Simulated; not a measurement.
# Ta2CN: the effect of functional

The system is Ta2CN.

```
CELL_PARAMETERS angstrom
3.14677 0.00000 0.00000
0.00000 3.14677 0.00000
0.00000 0.00000 4.45770
ATOMIC_POSITIONS crystal
Ta 0.50000 0.50000 0.50000
Ta 0.00000 0.00000 0.00000
N 0.50000 0.50000 0.00000
C 0.00000 0.00000 0.50000
```

The cell comes from a database or a generator and needn't be the stable form of this composition.

Alike in all runs:

```yaml
Program: an electronic-structure code
Task: band structure
Potentials_or_basis: all-electron LAPW, scalar-relativistic
Basis_error_allowed: 0.002 eV/atom
k_mesh: 8 × 8 × 6
Occupations: fermi-dirac, width 0.05 eV
Spin: no spin polarisation
```

One run gave: pressure -5.5 GPa. Which functional did it use?
A. PBEsol
B. r2SCAN
C. LDA

B.

| functional | cutoff | pressure (GPa) |
| --- | --- | --- |
| PBEsol | 323 eV | -10.2 |
| LDA | 322 eV | -16.3 |
| r2SCAN | 323 eV | -5.5 |

Not every run made on this cell is shown here.

Wall times with 4 atoms in the input: PBEsol band structure, 35 s; LDA band structure, 37 s; r2SCAN band structure, 45 s. They ran on 2 threads of AMD EPYC 7R43 (Zen 3). Each time covers all that its run computed. The hosts were shared with other jobs. The program was a development build.
